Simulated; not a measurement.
GaGeTe:

```
Te Ge Ga
1.0
     2.03608    1.17553   12.00491
    -2.03608    1.17553   12.00491
     0.00000   -2.35107   12.00491
Te Ge Ga
2 2 2
Direct
  0.88637 0.88637 0.88637
  0.11363 0.11363 0.11363
  0.67776 0.67776 0.67776
  0.32224 0.32224 0.32224
  0.74541 0.74541 0.74541
  0.25459 0.25459 0.25459
```

The cell is a database's computed one.

```yaml
Program: an electronic-structure code
Task: relaxation of cell and atoms
Functional: PBEsol
Potentials_or_basis: built-in PAW
Cutoff: "420 eV (not typed: the program's choice for these potentials)"
k_mesh: 8 × 8 × 8
Occupations: fermi-dirac, width 0.05 eV
Spin: no spin polarisation
```

At the start: volume 28.73 Å³/atom.

Question: Where does the relaxation end?

Answer: It ends after 6 steps and the volume is 27.55 Å³/atom (-4.1 %); space group R-3m (No. 166, to 0.05 Å).

The path:
```csv
step,energy change (eV),largest force (eV/Å),volume (Å³)
1,0.0000,0.0280,172.40
2,-0.0101,0.0820,166.54
3,-0.0154,0.0486,165.49
4,-0.0170,0.0105,165.12
5,-0.0170,0.0007,165.32
6,-0.0158,0.0007,165.32
```

Final structure:
```
Te Ge Ga
1.0
     2.02570    1.16954   11.63006
    -2.02570    1.16954   11.63006
     0.00000   -2.33908   11.63006
Te Ge Ga
2 2 2
Cartesian
  0.0000 0.0000 30.7925
  0.0000 0.0000 4.0977
  0.0000 0.0000 23.6591
  0.0000 0.0000 11.2311
  0.0000 0.0000 26.0912
  0.0000 0.0000 8.7990
```

Caveat: the plane-wave basis is chosen anew once the cell has moved, so the energies of steps on either side of that aren't comparable; the PAW data sets come from PBE, with cores solved anew for the run's functional, which leaves a small shift of forces and pressure.

Time and hardware: the PBEsol cell relaxation behind this (6 atoms in its input) took 2.5 min on 2 threads of AMD EPYC (Zen 3), with a peak memory of 0.8 GiB. The command was `dft run input.yaml --threads 2 --pin off --max-ram 5632MiB --backend cpu --events-out ev --progress --plain --runs-dir out`. The host was shared with other jobs. The program was a development build.
